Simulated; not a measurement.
Theory: DFT PBE, scalar-relativistic, plane waves, PAW. All cells share a 420 eV cutoff and Γ-centred k meshes spaced at most about 0.3 Å⁻¹ (about 0.25 or finer for metals, 2π included). No spin polarisation.

These are static total energies at zero pressure.

Task: Order these relaxed structures of Ba₂ZnP₂ by energy, lowest first, with the energy over the lowest of them.
A.

```
CELL_PARAMETERS angstrom
4.37322 0.00000 0.00000
-2.18661 3.78732 0.00000
0.00000 0.00000 9.52910
ATOMIC_POSITIONS crystal
Ba 0.00000 0.00000 0.00497
Ba 0.66667 0.33333 0.62931
Zn 0.33333 0.66667 0.28617
P 0.66667 0.33333 0.27066
P 0.33333 0.66667 0.80890
```

B.

```
CELL_PARAMETERS angstrom
8.04258 0.00000 0.00000
0.00000 8.04258 0.00000
0.00000 0.00000 4.48538
ATOMIC_POSITIONS crystal
Ba 0.18758 0.68758 0.50000
Ba 0.81242 0.31242 0.50000
Ba 0.31242 0.18758 0.50000
Ba 0.68758 0.81242 0.50000
Zn 0.50000 0.50000 0.00000
Zn 0.00000 0.00000 0.00000
P 0.40273 0.90273 0.00000
P 0.59727 0.09727 0.00000
P 0.09727 0.40273 0.00000
P 0.90273 0.59727 0.00000
```

C.

```
CELL_PARAMETERS angstrom
-3.40039 6.60636 3.21013
3.40039 -6.60636 3.21013
3.40039 6.60636 -3.21013
ATOMIC_POSITIONS crystal
Ba 0.36075 0.19398 0.55473
Ba 0.63925 0.80602 0.44527
Ba 0.13925 0.69398 0.83324
Ba 0.86075 0.30602 0.16676
Zn 0.25000 0.25000 0.00000
Zn 0.75000 0.75000 0.00000
P 0.10557 0.19919 0.30476
P 0.89443 0.80081 0.69524
P 0.39443 0.69919 0.09362
P 0.60557 0.30081 0.90638
```

D.

```
CELL_PARAMETERS angstrom
-2.34446 2.34446 7.76749
2.34446 -2.34446 7.76749
2.34446 2.34446 -7.76749
ATOMIC_POSITIONS crystal
Ba 0.34637 0.34637 0.00000
Ba 0.65363 0.65363 0.00000
Zn 0.00000 0.00000 0.00000
P 0.14254 0.14254 0.00000
P 0.85746 0.85746 0.00000
```

Result: C (0 meV/atom), D (48 meV/atom), A (157 meV/atom), B (198 meV/atom). Forms: C Ibam; D I4/mmm; A P3m1; B P4/mbm. Counting P atoms around Ba and Zn (those within 1.25 times the shortest such distance or 1.15 times the sum of covalent radii; a plus sign parts nearer from farther groups; the shortest distance is added where it exceeds 1.18 times the sum of covalent radii; a slash parts the counts of unlike sites): C has Ba 6, Zn 4; D has Ba 5, Zn 2; A has Ba 3+1/3+3, Zn 3; B has Ba 6, Zn 4 from 3.3 Å. B holds P–P pairs (shortest 2.21 Å) (bonds between like non-metal atoms; other contacts aren't counted). Origin: A, B and D, invented; C, reached from a cell as deposited in COD.

Cells relaxed within their symmetry can be saddle points. Some candidate types were left out of the draw beforehand, so a known form may be missing.
